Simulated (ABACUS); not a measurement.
Zr:

```
CELL_PARAMETERS angstrom
-1.81000 1.81000 1.81000
1.81000 -1.81000 1.81000
1.81000 1.81000 -1.81000
ATOMIC_POSITIONS crystal
Zr 0.00000 0.00000 0.00000
```

This isn't the form of Zr at room conditions, which is hcp.

| Quantity | Value |
| --- | --- |
| Program | ABACUS 3.10.1 |
| Task | relaxation of cell and atoms |
| Functional | PBE |
| Potentials or basis | SG15 ONCV 1.2 PBE |
| Cutoff | 898 eV |
| Density cutoff | 3592 eV |
| Basis | plane waves |
| k mesh | 7 × 7 × 7 |
| Occupations | fermi-dirac, width 0.05 eV |
| Spin | no spin polarisation |

At the start: pressure -2.0 GPa; volume 23.72 Å³/atom.

Q: How do energy, volume and symmetry change on relaxing?

A: Over 3 steps the energy falls by 4.2 meV/atom and the volume is 23.06 Å³/atom (-2.8 %); space group Im-3m (No. 229, to 0.05 Å).

The path:
| step | energy change (eV) | largest force (eV/Å) | pressure (GPa) | volume (Å³) |
| --- | --- | --- | --- | --- |
| 1 | 0.0000 | 0.0000 | -1.98 | 23.72 |
| 2 | -0.0028 | 0.0000 | 1.21 | 22.69 |
| 3 | -0.0042 | 0.0000 | -0.01 | 23.06 |

Final structure:
```
CELL_PARAMETERS angstrom
-1.79304 1.79304 1.79304
1.79304 -1.79304 1.79304
1.79304 1.79304 -1.79304
ATOMIC_POSITIONS crystal
Zr 0.00000 0.00000 0.00000
```

Run time: the PBE cell relaxation behind this took 4.2 s on 4 MPI ranks of Intel Xeon Platinum 8375C (Ice Lake). The host was shared, so the time is rough.
